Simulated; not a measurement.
ZnCdTe₂ (R3m) from a database structure was relaxed with 3 functionals, cell and atoms free, the symmetry of the start kept (meshes: PBE 6×6×6, r2SCAN 6×6×6, PBEsol 6×6×6). No spin polarisation and no zero-point or thermal motion.

The PBE result:
```
Zn Cd Te
1.0
     2.25996    1.30479    7.41827
    -2.25996    1.30479    7.41827
     0.00000   -2.60957    7.41827
Zn Cd Te
1 1 2
Direct
  0.50044 0.50044 0.50044
  0.99865 0.99865 0.99865
  0.87053 0.87053 0.87053
  0.38037 0.38037 0.38037
```

The symmetry is R3m (No. 160, trigonal); conventional cell a = 4.520 Å, c = 22.255 Å, 32.81 Å³ an atom. Around Zn lie 4 Te at 2.67–2.73 Å; around Cd lie 4 Te at 2.82–2.85 Å; around Te lie 3 Zn at 2.73 Å and 1 Cd at 2.85 Å; around Te lie 1 Zn at 2.67 Å and 3 Cd at 2.82 Å.

Task: Order the functionals by the relaxed volume, smallest first.
A. PBE
B. PBEsol
C. r2SCAN

Result: B (30.97 Å³/atom), C (31.84 Å³/atom), A (32.81 Å³/atom).

Task: What lattice does PBEsol give?

Result: a = 4.432 Å, c = 21.847 Å; the volume differs by -5.6 % from PBE's. Around Zn lie 4 Te at 2.63–2.68 Å; around Cd lie 4 Te at 2.77–2.80 Å; around Te lie 3 Zn at 2.68 Å and 1 Cd at 2.80 Å (further sites aren't listed).

Task: What lattice does r2SCAN give?

Result: a = 4.471 Å, c = 22.070 Å; the volume differs by -3.0 % from PBE's. Zn has 4 Te at 2.64–2.70 Å; Cd has 4 Te at 2.80–2.83 Å; Te has 3 Zn at 2.70 Å and 1 Cd at 2.83 Å (further sites aren't listed).

Task: Held at the r2SCAN cell, what mean stress does PBE find, and does its sign point to its own minimum?

Result: Yes. PBE +1.23 GPa, and its relaxed volume is +3.0 % from r2SCAN's. Compression counts positive, so a positive stress asks for a larger cell.

Wall-clock times with 4 atoms in the input: PBE band structure, 19 s; PBE relaxation, 29 s; PBEsol relaxation, 53 s; r2SCAN relaxation, 85 s. They ran on 2 threads of Arm Neoverse V1. Launch command: `dft run input.yaml --threads 2 --pin off --max-ram 2211MiB --backend cpu --events-out ev --progress --plain --runs-dir out`. The times give a sense of scale, and aren't a controlled comparison. The hosts were shared, and the program was a development build.
